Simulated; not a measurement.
## Elastic constants of NiH (Fm-3m), step by step

```xyz
2
Lattice="0.0000 1.8357 1.8357 1.8357 0.0000 1.8357 1.8357 1.8357 0.0000" Properties=species:S:1:pos:R:3 pbc="T T T"
Ni    0.0000    0.0000    0.0000
H     1.8357    1.8357    1.8357
```

The conventional cell has a = 3.671 Å, b = 3.671 Å, c = 3.671 Å, α = 90.00°, β = 90.00°, γ = 90.00°. Around Ni (atom 1) lie 6 H at 1.84 Å. H (atom 2) has 6 Ni at 1.84 Å as nearest neighbours.

Unless marked otherwise, the numbers come from PBEsol, all-electron LAPW, scalar-relativistic. k mesh 20×20×20, strains of ±0.005, Fermi-Dirac smearing of 0.100 eV, basis error target 1 meV/atom. The cell was relaxed by PAW under this functional. The structure is one entry of a database and needn't be the stable phase.

The cell is cubic and carries a residual pressure of 0.01 GPa at this level. Each strain component that symmetry leaves independent is applied at ±0.005 and ±0.01, the ions relax wherever a strain frees them, and the stress (tension positive, GPa) is read. Shears are engineering strains, γ = 2ε.

| strain | size | σxx | σyy | σzz | σyz | σxz | σxy |
| --- | --- | --- | --- | --- | --- | --- | --- |
| xx | -0.01 | -3.2949 | -1.8285 | -1.8285 | 0.0000 | 0.0000 | 0.0000 |
| xx | -0.005 | -1.6175 | -0.9040 | -0.9040 | 0.0000 | 0.0000 | 0.0000 |
| xx | +0.005 | 1.5351 | 0.8612 | 0.8612 | 0.0000 | 0.0000 | 0.0000 |
| xx | +0.01 | 3.0129 | 1.7045 | 1.7045 | 0.0000 | 0.0000 | 0.0000 |
| yz | -0.01 | -0.0002 | -0.0329 | -0.0329 | -0.8386 | 0.0000 | 0.0000 |
| yz | -0.005 | -0.0060 | -0.0141 | -0.0141 | -0.4191 | 0.0000 | 0.0000 |
| yz | +0.005 | -0.0060 | -0.0141 | -0.0141 | 0.4191 | 0.0000 | 0.0000 |
| yz | +0.01 | -0.0002 | -0.0329 | -0.0329 | 0.8386 | 0.0000 | 0.0000 |

The slope is [8(σ(+δ) − σ(−δ)) − (σ(+2δ) − σ(−2δ))]/(12δ), and the program imposes the crystal's symmetry on the matrix.

Task: What are the independent elastic constants?

Result: C11 = 315.2, C12 = 176.5, C44 = 83.8 GPa.

Task: Do they meet the Born conditions?

Result: C11 − C12 = 138.7, C11 + 2C12 = 668.2 and C44 = 83.8 GPa must all be positive, so the crystal is elastically stable; that says nothing yet of its phonons.

Task: What moduli does a random aggregate of grains have?

Result: B = (C11 + 2C12)/3 = 222.7 GPa. G_V = (C11 − C12 + 3C44)/5 = 78.0 and G_R = 5(C11 − C12)C44/(4C44 + 3(C11 − C12)) = 77.4, so G_H = 77.7 GPa. Then E = 9BG/(3B + G) = 208.8 GPa, ν = (3B − 2G)/(6B + 2G) = 0.344 and B/G = 2.87, on the ductile side of Pugh's 1.75 (a rule of thumb).

Task: With the density of 8.013 g/cm³, how fast does sound travel, and what Debye temperature follows?

Result: 

```tsv
direction	slow (m/s)	middle (m/s)	fast (m/s)
[100]	3234	3234	6272
[110]	2942	3234	6414
[111]	3043	3043	6461
```

The mean of v⁻³ over directions and branches gives v_m = 3496 m/s and θ_D = (ħ/k_B) v_m (6π²n)^(1/3) = 567 K, n being atoms per volume. Young's modulus spans 189 to 223 GPa over directions, and the universal anisotropy index is 0.04.

Task: How far do the constants move if PAW replaces LAPW in the same cell?

Result: 

```
constant  LAPW (GPa)  PAW (GPa)  difference
     C11       315.2      315.0        -0.2
     C12       176.5      176.7         0.2
     C44        83.8       83.8         0.0
```

Task: How do the constants change if the ions are clamped to the homogeneous strain?

Result: None moves by more than 0.3 GPa: by symmetry a homogeneous strain puts no force on these sites.

Known limits: no spin polarisation, a magnetic state may lie lower; responses of metals move with mesh and smearing; the frozen-core PAW files of the compared runs were fitted under PBE, their cores solved anew for this functional.

Cost: 3 timed runs behind this (PBEsol elastic-constant; inputs of 2 atoms) took 93 s to 9.6 min of wall time each, on one thread of Arm Neoverse V1. Launch command: `dft run input.yaml --threads 1 --pin off --max-ram 2048MiB --backend cpu --events-out ev --progress --plain --runs-dir out`. The hosts were shared, and the program was a development build.
